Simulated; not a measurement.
# Varying the input for MgPd

The reference input for the program (plane-wave DFT with PAW):

```yaml
crystal:
  lattice:
    - [3.15538393, 0.0, 0.0]
    - [0.0, 3.15538393, 0.0]
    - [0.0, 0.0, 3.15538393]
  atoms:
    - { symbol: Mg, position: [0.0, 0.0, 0.0] }
    - { symbol: Pd, position: [0.5, 0.5, 0.5] }
basis:
  ecutwfc: 420
kpoints:
  mp_grid: { grid: [8, 8, 8] }
hamiltonian:
  xc: pbe
scf:
  occupations: { method: gaussian, width: 0.1 }
output:
  forces: true
  stress: true
  eigenvalues: true
```

Command:

```bash
dft run input.yaml --threads 1 --pin off --max-ram 1331MiB --backend cpu --events-out ev --progress --plain --runs-dir out
```

The run converges in 6 SCF iterations on 35 irreducible k-points: pressure 3.21 GPa, no gap.

Settings here are deliberately varied, not converged. Each trial's input is given as a difference from the reference's; energies are extrapolated to zero smearing where there is one, and pressure is positive in compression. Charged cells sit in a uniform background, and their pressures hang on that convention.

Trial 1:

```diff
 hamiltonian:
+  hubbard: { sites: [{ species: Pd, l: d, u_eff: 1.4 }] }
 scf:
-  occupations: { method: gaussian, width: 0.1 }
+  occupations: { method: tetrahedron_uncorrected }
+  eigensolver: { kind: davidson }
+  max_iter: 96
```

The run converges in 7 SCF iterations on 35 irreducible k-points: pressure 2.92 GPa, no gap. It warns that the printed bands weren't solved further after the SCF; that the count of filled bands differs between k-points. Under a U the state reached may not be the lowest.

Trial 2 (atoms moved):

```diff
 crystal:
   atoms:
-    - { symbol: Mg, position: [0.0, 0.0, 0.0] }
-    - { symbol: Pd, position: [0.5, 0.5, 0.5] }
+    - { symbol: Mg, position: [0.0706392119, -0.0715736209, 0.0829390711] }
+    - { symbol: Pd, position: [0.4677398941, 0.4245396403, 0.5600732873] }
 kpoints:
-  mp_grid: { grid: [8, 8, 8] }
+  mp_grid: { grid: [4, 4, 4] }
 hamiltonian:
-  xc: pbe
+  xc: lda
 scf:
-  occupations: { method: gaussian, width: 0.1 }
+  occupations: { method: fermi_dirac, width: "100 K" }
+  convergence: { dr2_threshold: "1e-11 eV" }
```

The run converges in 9 SCF iterations on 36 irreducible k-points: pressure -0.12 GPa, largest force 1.388 eV/Å, no gap.

Trial 3:

```diff
+total_charge: 0.5
 kpoints:
-  mp_grid: { grid: [8, 8, 8] }
+  mp_grid: { grid: [1, 1, 1] }
 hamiltonian:
-  xc: pbe
+  xc: blyp
 scf:
+  max_iter: 60
+magnetization:
+  spin_polarized: true
+  initial_magnetization: 4.0
+  spin_locking: { lock_magnetization: hard }
```

The run converges in 16 SCF iterations on 1 irreducible k-point: pressure 42.11 GPa (with the neutralising background of the charged cell), no gap, cell moment 4.00 μB. It warns that the state wasn't tested for a lower one; that the SCF threshold is loose for the stress.

Trial 4:

```diff
 kpoints:
-  mp_grid: { grid: [8, 8, 8] }
+  mp_grid: { kspacing: 1.2 }
 scf:
-  occupations: { method: gaussian, width: 0.1 }
+  occupations: { method: fermi_dirac }
```

The run converges in 6 SCF iterations on 4 irreducible k-points: energy 771 meV per atom above the reference, pressure 13.16 GPa, no gap.

Trial 5:

```diff
 basis:
-  ecutwfc: 420
+  ecutwfc: 610
 hamiltonian:
+  hubbard: { sites: [{ species: Pd, l: d, u_eff: 4.7 }] }
```

The run converges in 9 SCF iterations on 35 irreducible k-points: pressure 3.06 GPa, no gap. It warns that the count of filled bands differs between k-points.

Trial 6:

```diff
 basis:
-  ecutwfc: 420
+  ecutwfc: "9 Ha"
 scf:
+  convergence: { dr2_threshold: "1e-3 eV" }
```

The run converges in 6 SCF iterations on 35 irreducible k-points: energy 1.23 eV per atom above the reference, pressure 3.06 GPa (unreliable at so low a cutoff), no gap. It warns that the cutoff lies under the recommended one, 420 eV for these potentials; that the SCF threshold is loose for the forces; that the SCF threshold is loose for the stress.

Trial 7:

```diff
 basis:
-  ecutwfc: 420
+  ecutwfc: 500
 hamiltonian:
-  xc: pbe
+  xc: r2scan
 scf:
-  occupations: { method: gaussian, width: 0.1 }
+  occupations: { method: methfessel_paxton, width: 0.22 }
```

The run converges in 7 SCF iterations on 35 irreducible k-points: pressure 0.19 GPa, no gap.

Trial 8 (origin moved):

```diff
 crystal:
   atoms:
-    - { symbol: Mg, position: [0.0, 0.0, 0.0] }
-    - { symbol: Pd, position: [0.5, 0.5, 0.5] }
+    - { symbol: Mg, position: [0.966, 0.627, 0.132] }
+    - { symbol: Pd, position: [1.466, 1.127, 0.632] }
 basis:
+  ecutrho_ratio: 10
 kpoints:
-  mp_grid: { grid: [8, 8, 8] }
+  mp_grid: { grid: [3, 3, 8], shift: [0.97, 0.42, 0.3] }
+  band_path: { path: [VBM, CBM], npoints: 5 }
 hamiltonian:
-  xc: pbe
+  xc: pw92
```

The run converges in 6 SCF iterations on 72 irreducible k-points: pressure -5.25 GPa, no gap. It warns that the mesh lowers the symmetry.

Wall-clock times with 2 atoms in the input: PBE single point (3 runs), 1 to 1.7 s each; BLYP single point, 4 s; PBE+U single point (2 runs), 3.7 to 6 s each; r2SCAN single point, 4.9 s; LDA single point (2 runs), 2.9 to 18 s each. They ran on one thread (processor not recorded). Each time covers all that its run computed. The program was a development build.
